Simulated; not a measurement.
# InTe: the cost of one run

Program: an electronic-structure code. These are calculated values, not measurements.

## 1. Starting point

Symmetry: Fm-3m, No. 225, cubic system. The conventional cell has a = 6.160 Å, b = 6.160 Å, c = 6.160 Å, α = 90.00°, β = 90.00°, γ = 90.00°. In (site symmetry m-3m) is surrounded by 6 Te at 3.08 Å. Te (site symmetry m-3m) is surrounded by 6 In at 3.08 Å.

Coordinates:

```cif
data_structure
_symmetry_space_group_name_H-M 'P 1'
_symmetry_Int_Tables_number 1
_cell_length_a 4.3558
_cell_length_b 4.3558
_cell_length_c 4.3558
_cell_angle_alpha 60.000
_cell_angle_beta 60.000
_cell_angle_gamma 60.000
_cell_volume 58.44
loop_
_atom_site_label
_atom_site_type_symbol
_atom_site_fract_x
_atom_site_fract_y
_atom_site_fract_z
_atom_site_occupancy
In1 In 0.00000 0.00000 0.00000 1
Te1 Te 0.50000 0.50000 0.50000 1
```

Cartesian axes are those of the input's lattice vectors. The structure goes back to a database entry.

## 2. Cell and atoms relaxed, PAW

input.yaml reads:

```yaml
crystal:
  lattice:
    - [0.0, 3.08, 3.08]
    - [3.08, 0.0, 3.08]
    - [3.08, 3.08, 0.0]
  atoms:
    - { symbol: In, position: [0.0, 0.0, 0.0] }
    - { symbol: Te, position: [0.5, 0.5, 0.5] }
kpoints:
  mp_grid: { grid: [12, 12, 12] }
scf:
  occupations: { method: fermi_dirac, width: 0.05 }
hamiltonian:
  xc: pbesol
  pseudopotentials: { kind: paw }
relax:
  f_tol: 0.002
  max_steps: 80
  cell: {}
output:
  forces: true
  stress: true
  write_density: true
  write_potential: true
  elf: true
  volumetric_format: npy
```

Run with:

```sh
$ dft run input.yaml --threads 1 --pin off --max-ram 3072MiB --backend cpu --events-out ev --progress --plain --runs-dir out
```

**Question.** How long does this run take on 1 thread of Intel Xeon 6975P-C (Granite Rapids), shared host, and how much memory does it need?

About 6 s, with a peak of 0.42 GiB.
